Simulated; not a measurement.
A crystal relaxed with r2SCAN+rVV10 in a plane-wave code has space group P3_221 (No. 154) and a = 3.567 Å, c = 8.743 Å.

```csv
atom,site,x,y,z
Hg,3a,0.7584,0.7584,0.0000
Xx,3b,0.4621,0.4621,0.5000
```

r2SCAN gives an indirect gap of 1.59 eV, from k = (0, 0.203, -0.396) to Γ; the least direct gap is 1.74 eV at Γ–A (0.20 of the way from Γ). HSE06 gives an indirect gap of 2.43 eV, from k = (0, 0.203, -0.396) to Γ; the least direct gap is 2.62 eV at Γ–A (0.20 of the way from Γ). The PBE0 gap is indirect, 3.13 eV (k = (0, 0.203, -0.396) to Γ), below the direct gap of 3.32 eV at Γ–A (0.20 of the way from Γ). Meshes: r2SCAN 12×12×4, HSE06 6×6×2, PBE0 6×6×2.

Question: Which element is Xx?
A. S
B. Te
C. O
D. Se

Answer: C. Xx is O: HgO (P3_221) from a database structure. Around Hg lie 2 O at 2.04 Å; around O lie 2 Hg at 2.04 Å.

Spin-unpolarised throughout; all numbers are computed.

Spin-orbit coupling is left out; in compounds of Pb, Bi, Tl or Hg it can lower a gap by up to about 1 eV, split its edges or invert the bands.

Where an edge lies off the special points, it is a point of the mesh or the k point where a search put PBE's edge or least direct gap, reused for the other functionals, whose own edges may lie a little apart.

Coordinates of k points refer to the reciprocal vectors of the primitive cell of the runs.

The meshes of the hybrids are coarse, so their gaps aren't converged to the digits shown.

Cost: 7 timed runs behind this (inputs of 6 atoms) took 6 to 82 s of wall time each (median 42 s), on 4 threads of Arm Neoverse V2. Of these: PBE band structure, 9.1 s; r2SCAN single point, 14 s; HSE06 single point, 61 s; PBE0 single point, 67 s; r2SCAN+rVV10 relaxation, 82 s. Each time covers all that its run computed. The hosts were shared, and the program was a development build.
